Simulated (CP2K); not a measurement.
# C in CP2K: work function with PBE

Aim: the work function of C with PBE.

Everything below comes from runs of CP2K 2026.2. Logs are shortened: lines on timing, memory, paths and dates and some standing lists are left out, and cuts for length are marked.

## 1. The cell of the first run

The cell holds a slab with vacuum, 8 atoms: a = 2.470 Å, b = 2.470 Å, c = 25.219 Å, α = 90.00°, β = 90.00°, γ = 120.00°.

## 2. Work function, PBE (the (0 0 1) slab of C, cut from the database cell, not relaxed)

c_workfunction.inp

```
&GLOBAL
  PROJECT c_workfunction
  RUN_TYPE ENERGY_FORCE
  PRINT_LEVEL LOW
&END GLOBAL
&FORCE_EVAL
  METHOD QS
  &DFT
    BASIS_SET_FILE_NAME BASIS_MOLOPT_UZH
    POTENTIAL_FILE_NAME POTENTIAL_UZH
    &MGRID
      CUTOFF 450
      REL_CUTOFF 60
      NGRIDS 5
    &END MGRID
    &QS
      METHOD GPW
      EPS_DEFAULT 1.0E-10
    &END QS
    &KPOINTS
      SCHEME MONKHORST-PACK 12 12 1
      GAMMA_CENTERED T
      SYMMETRY T
      SYMMETRY_BACKEND SPGLIB
    &END KPOINTS
    &SCF
      SCF_GUESS ATOMIC
      EPS_SCF 1.0E-6
      MAX_SCF 100
      ADDED_MOS 22
      CHOLESKY OFF
      EPS_EIGVAL 1.0E-7
      &DIAGONALIZATION ON
        ALGORITHM STANDARD
      &END DIAGONALIZATION
      &MIXING ON
        METHOD BROYDEN_MIXING
        ALPHA 0.2
        BETA 1.5
        NBUFFER 8
      &END MIXING
      &SMEAR ON
        METHOD FERMI_DIRAC
        ELECTRONIC_TEMPERATURE 580.23
      &END SMEAR
    &END SCF
    &XC
      &XC_FUNCTIONAL PBE
      &END XC_FUNCTIONAL
    &END XC
    &PRINT
      &KPOINTS ON
      &END KPOINTS
      &MULLIKEN ON
      &END MULLIKEN
      &MO ON
        ENERGIES T
        OCCUPATION_NUMBERS T
        &EACH
          QS_SCF 0
        &END EACH
        ADD_LAST NUMERIC
      &END MO
      &LOWDIN ON
      &END LOWDIN
      &HIRSHFELD ON
        SHAPE_FUNCTION DENSITY
      &END HIRSHFELD
      &E_DENSITY_CUBE ON
        STRIDE 1
      &END E_DENSITY_CUBE
      &V_HARTREE_CUBE ON
        STRIDE 1
      &END V_HARTREE_CUBE
      &ELF_CUBE ON
        STRIDE 1
      &END ELF_CUBE
    &END PRINT
  &END DFT
  &SUBSYS
    &CELL
      ABC 2.4699988104 2.4699988104 25.2189500000
      ALPHA_BETA_GAMMA 90.0000000000 90.0000000000 120.0000000003
      PERIODIC XYZ
    &END CELL
    &COORD
      C   0.0000000000 0.0000000000 7.5000000000
      C   1.2349994052 0.7130272392 7.5339500000
      C   0.0000000000 0.0000000000 10.8950000000
      C   -0.0000000000 1.4260544779 10.9289500000
      C   0.0000000000 0.0000000000 14.2900000000
      C   1.2349994052 0.7130272392 14.3239500000
      C   0.0000000000 0.0000000000 17.6850000000
      C   -0.0000000000 1.4260544779 17.7189500000
    &END COORD
    &KIND C
      BASIS_SET TZVP-MOLOPT-PBE-GTH-q4
      POTENTIAL GTH-PBE-q4
    &END KIND
    &PRINT
      &ATOMIC_COORDINATES ON
      &END ATOMIC_COORDINATES
      &CELL ON
      &END CELL
    &END PRINT
  &END SUBSYS
  &PRINT
    &FORCES ON
    &END FORCES
  &END PRINT
&END FORCE_EVAL
```

Potentials or basis: POTENTIAL_UZH C GTH-PBE-q4; TZVP-MOLOPT-PBE-GTH basis.

The run is started by

```bash
$ OMP_NUM_THREADS=1 mpirun -n 2 cp2k.psmp -i c_workfunction.inp -o c_workfunction.out
```

c_workfunction.out:

```text

 CP2K| version string:                                       CP2K version 2026.2
 CP2K| Input file name                                        c_workfunction.inp

 GLOBAL| Force Environment number                                              1
 GLOBAL| Basis set file name                                    BASIS_MOLOPT_UZH
 GLOBAL| Potential file name                                       POTENTIAL_UZH
 GLOBAL| MM Potential file name                                     MM_POTENTIAL
 GLOBAL| Coordinate file name                                      __STD_INPUT__
 GLOBAL| Method name                                                        CP2K
 GLOBAL| Project name                                             c_workfunction
 GLOBAL| Run type                                                   ENERGY_FORCE
 GLOBAL| FFT library                                                       FFTW3
 GLOBAL| Diagonalization library                                       ScaLAPACK
 GLOBAL| Cholesky decomposition library                                ScaLAPACK
 GLOBAL| DGEMM library                                                      BLAS
 GLOBAL| Direct generalized diagonalization requested                          F
 GLOBAL| Matrix multiplication library                                 ScaLAPACK
 GLOBAL| Global print level                                                  LOW
 GLOBAL| Total number of message passing processes                             2
 GLOBAL| Number of threads for this process                                    1
 GLOBAL| CPU model name                                                  UNKNOWN

 CELL| Volume [angstrom^3]:                                           133.245061
 CELL| Vector a [angstrom]:       2.470     0.000     0.000   |a| =     2.469999
 CELL| Vector b [angstrom]:      -1.235     2.139     0.000   |b| =     2.469999
 CELL| Vector c [angstrom]:       0.000     0.000    25.219   |c| =    25.218950
 CELL| Angle (b,c), alpha [degree]:                                    90.000000
 CELL| Angle (a,c), beta  [degree]:                                    90.000000
 CELL| Angle (a,b), gamma [degree]:                                   120.000000
 CELL| Numerically orthorhombic:                                              NO
 CELL| Periodicity                                                           XYZ

 CELL_REF| Volume [angstrom^3]:                                       133.245061
 CELL_REF| Vector a [angstrom     2.470     0.000     0.000   |a| =     2.469999
 CELL_REF| Vector b [angstrom    -1.235     2.139     0.000   |b| =     2.469999
 CELL_REF| Vector c [angstrom     0.000     0.000    25.219   |c| =    25.218950
 CELL_REF| Angle (b,c), alpha [degree]:                                90.000000
 CELL_REF| Angle (a,c), beta  [degree]:                                90.000000
 CELL_REF| Angle (a,b), gamma [degree]:                               120.000000
 CELL_REF| Numerically orthorhombic:                                          NO
 CELL_REF| Periodicity                                                       XYZ
[... 9 lines left out ...]
 TOTAL NUMBERS AND MAXIMUM NUMBERS

  Total number of            - Atomic kinds:                                   1
                             - Atoms:                                          8
                             - Shell sets:                                     8
                             - Shells:                                        56
                             - Primitive Cartesian functions:                 40
                             - Cartesian basis functions:                    144
                             - Spherical basis functions:                    136

  Maximum angular momentum of- Orbital basis functions:                        2
                             - Local part of the GTH pseudopotential:          2
                             - Non-local part of the GTH pseudopotential:      0

 MODULE QUICKSTEP: ATOMIC COORDINATES IN ANGSTROM

   Atom Kind Element         X             Y             Z       Z(eff)     Mass
      1    1 C     6      0.000000      0.000000      7.500000   4.0000  12.0107
      2    1 C     6      1.234999      0.713027      7.533950   4.0000  12.0107
      3    1 C     6      0.000000      0.000000     10.895000   4.0000  12.0107
      4    1 C     6     -0.000000      1.426054     10.928950   4.0000  12.0107
      5    1 C     6      0.000000      0.000000     14.290000   4.0000  12.0107
      6    1 C     6      1.234999      0.713027     14.323950   4.0000  12.0107
      7    1 C     6      0.000000      0.000000     17.685000   4.0000  12.0107
      8    1 C     6     -0.000000      1.426054     17.718950   4.0000  12.0107

 SCF PARAMETERS         Density guess:                                    ATOMIC
                        --------------------------------------------------------
                        max_scf:                                             100
[... 7 lines left out ...]
                        --------------------------------------------------------
[... 54 lines left out ...]
 Number of independent orbital functions:                                    136

 SCF WAVEFUNCTION OPTIMIZATION

  Step     Update method      Time    Convergence         Total energy    Change
  ------------------------------------------------------------------------------
     1 NoMix/Diag. 0.20E+00    1.3     0.65866016       -45.8540012611 -4.59E+01
     2 Broy./Diag. 0.20E+00    1.5     0.01206089       -41.4969614095  4.36E+00
     3 Broy./Diag. 0.20E+00    1.5     0.06618835       -44.0201508609 -2.52E+00
     4 Broy./Diag. 0.20E+00    1.5     0.00238676       -45.1379905745 -1.12E+00
     5 Broy./Diag. 0.20E+00    1.5     0.00982720       -45.2401591006 -1.02E-01
     6 Broy./Diag. 0.20E+00    1.5     0.00172898       -45.4185472710 -1.78E-01
     7 Broy./Diag. 0.20E+00    1.5     0.00527487       -45.4715409005 -5.30E-02
     8 Broy./Diag. 0.20E+00    1.5     0.00245853       -45.5218441404 -5.03E-02
     9 Broy./Diag. 0.20E+00    1.5     0.00287343       -45.5341987109 -1.24E-02
    10 Broy./Diag. 0.20E+00    1.5     0.00153206       -45.5410781962 -6.88E-03
    11 Broy./Diag. 0.20E+00    1.5     0.00075721       -45.5455791181 -4.50E-03
[... 11 lines left out ...]
    23 Broy./Diag. 0.20E+00    1.5     0.00005842       -45.5513408986 -3.41E-04
    24 Broy./Diag. 0.20E+00    1.6     0.00001847       -45.5514874594 -1.47E-04
    25 Broy./Diag. 0.20E+00    1.6     0.00001450       -45.5515267890 -3.93E-05
    26 Broy./Diag. 0.20E+00    1.5     0.00001148       -45.5515383438 -1.16E-05
    27 Broy./Diag. 0.20E+00    1.6     0.00000270       -45.5515389426 -5.99E-07
    28 Broy./Diag. 0.20E+00    1.6     0.00000527       -45.5515138438  2.51E-05
    29 Broy./Diag. 0.20E+00    1.5     0.00000250       -45.5515055298  8.31E-06
    30 Broy./Diag. 0.20E+00    1.6     0.00000190       -45.5515048731  6.57E-07
    31 Broy./Diag. 0.20E+00    1.6     0.00000138       -45.5515091382 -4.27E-06
    32 Broy./Diag. 0.20E+00    1.5     0.00000058       -45.5515117740 -2.64E-06

  *** SCF run converged in    32 steps ***

  Electronic density on regular grids:        -31.9999999987        0.0000000013
  Core density on regular grids:               31.9999999974       -0.0000000026
  Total charge density on r-space grids:       -0.0000000013
  Total charge density g-space grids:          -0.0000000013

  Overlap energy of the core charge distribution:               0.00000128302886
  Self energy of the core charge distribution:               -106.65373446668259
  Core Hamiltonian energy:                                     33.42766382102955
  Hartree energy:                                              41.67249134619331
  Exchange-correlation energy:                                -13.99778279649537
  Electronic entropic energy:                                  -0.00015096091335
  Fermi energy:                                                 0.03660761871323

  Total energy:                                               -45.55151177404630
  Total energy (extrapolated to T->0):                        -45.55143629358963

 MO| EIGENVALUES AND OCCUPATION NUMBERS FOR K POINT 1
 MO|
 MO|  Index      Eigenvalue [a.u.]        Eigenvalue [eV]             Occupation
 MO|      1              -0.476163             -12.957043               2.000000
 MO|      2              -0.475351             -12.934957               2.000000
 MO|      3              -0.474224             -12.904282               2.000000
 MO|      4              -0.473266             -12.878220               2.000000
 MO|      5              -0.438294             -11.926583               2.000000
 MO|      6              -0.437964             -11.917616               2.000000
[... 612 lines left out ...]
 MO|     37               0.604327              16.444587               0.000000
 MO|     38               0.802523              21.837754               0.000000
 MO| Sum:                                                              32.000000
 MO| E(Fermi):            0.036608 a.u.          0.996144 eV
 MO| Band gap:            0.444837 a.u.         12.104636 eV

 [... the levels of further k-points ...]

 The electron density is written in Cube    file format to the file:

 c_workfunction-ELECTRON_DENSITY-1_0.cube

 !-----------------------------------------------------------------------------!
                     Mulliken Population Analysis

 #  Atom  Element  Kind  Atomic population                           Net charge
       1     C        1          3.995855                              0.004145
       2     C        1          4.001897                             -0.001897
       3     C        1          4.004118                             -0.004118
       4     C        1          3.998166                              0.001834
       5     C        1          4.003229                             -0.003229
       6     C        1          3.999037                              0.000963
       7     C        1          4.004393                             -0.004393
       8     C        1          3.993305                              0.006695
 # Total charge                             32.000000                  0.000000

 !-----------------------------------------------------------------------------!

 !-----------------------------------------------------------------------------!
                           Hirshfeld Charges

  #Atom  Element  Kind  Ref Charge     Population                    Net charge
      1       C      1       4.000          3.999                         0.001
      2       C      1       4.000          4.000                        -0.000
      3       C      1       4.000          3.999                         0.001
      4       C      1       4.000          4.001                        -0.001
      5       C      1       4.000          3.999                         0.001
      6       C      1       4.000          4.001                        -0.001
      7       C      1       4.000          3.999                         0.001
      8       C      1       4.000          4.000                        -0.000

  Total Charge                                                           -0.000
 !-----------------------------------------------------------------------------!

 LOWDIN POPULATION ANALYSIS

 #  Atom  Element  Kind  Atomic population                           Net charge
       1     C        1          3.997956                              0.002044
       2     C        1          4.000968                             -0.000968
       3     C        1          3.999388                              0.000612
       4     C        1          4.001776                             -0.001776
       5     C        1          3.999290                              0.000710
       6     C        1          4.001798                             -0.001798
       7     C        1          3.999551                              0.000449
       8     C        1          3.999273                              0.000727
 # Total charge                             32.000000                 -0.000000

               ----- ELF is computed on the real space grid -----

 ELF is written in Cube    file format to the file:

 c_workfunction-ELF_S1-1_0.cube

 ENERGY| Total FORCE_EVAL ( QS ) energy [hartree]            -45.551511801471854

 FORCES| Atomic forces [hartree/bohr]
 FORCES|   Atom     x               y               z               |f|
 FORCES|      1  4.14314762E-09 -1.54003438E-09  1.01736612E-02   1.01736612E-02
 FORCES|      2 -3.45628976E-08  1.85760434E-08 -1.21159393E-02   1.21159393E-02
 FORCES|      3 -6.01765111E-09  5.13668104E-09  1.07655828E-02   1.07655828E-02
 FORCES|      4  3.65702090E-08 -2.16558834E-08 -1.08526932E-02   1.08526932E-02
 FORCES|      5  6.14430937E-09 -5.05293410E-09  1.10223666E-02   1.10223666E-02
 FORCES|      6 -3.63920672E-08  2.14428987E-08 -1.09121376E-02   1.09121376E-02
 FORCES|      7 -4.00426501E-09  1.30221263E-09  1.16335012E-02   1.16335012E-02
 FORCES|      8  3.45294292E-08 -1.84416107E-08 -9.74418030E-03   9.74418030E-03
 FORCES| Sum     4.10214312E-10 -2.32626867E-10 -2.98386168E-05
 FORCES| Total atomic force                                       2.98386168E-05
```

Wall time 55 s (2 MPI ranks of Arm Neoverse V2, shared host).

Results:

| Item | Value |
| --- | --- |
| Free energy | -1239.5197 eV |
| Largest force | 0.623 eV/Å |
| Band gap on the k mesh | 0.01 eV, direct |
| Work function | 4.35 eV |
| Work function of the upper face | 4.35 eV |
| Work function of the lower face | 4.35 eV |

Forces in eV/Å, atoms in the order of the input:
```
C    0.000  0.000  0.523
C    0.000  0.000 -0.623
C    0.000  0.000  0.554
C    0.000  0.000 -0.558
C    0.000  0.000  0.567
C    0.000  0.000 -0.561
C    0.000  0.000  0.598
C    0.000  0.000 -0.501
```

Levels at points of the mesh, in eV from the valence-band top:
```csv
k point,band 12,band 13,band 14,band 15,band 16,band 17,band 18,band 19,band 20,band 21
"(0.00, 0.00, 0.00)",-3.13,-3.12,-3.12,-3.11,-3.11,5.80,6.62,7.73,8.41,8.41
"(0.00, 0.50, 0.00)",-6.49,-2.65,-2.46,-2.25,-2.12,1.57,1.64,1.84,2.09,7.85
```

Caveat: with a gap the Fermi level, and so the work function, lies anywhere in the gap; the basis of atomic orbitals isn't converged, which shifts pressures, moduli and gaps.
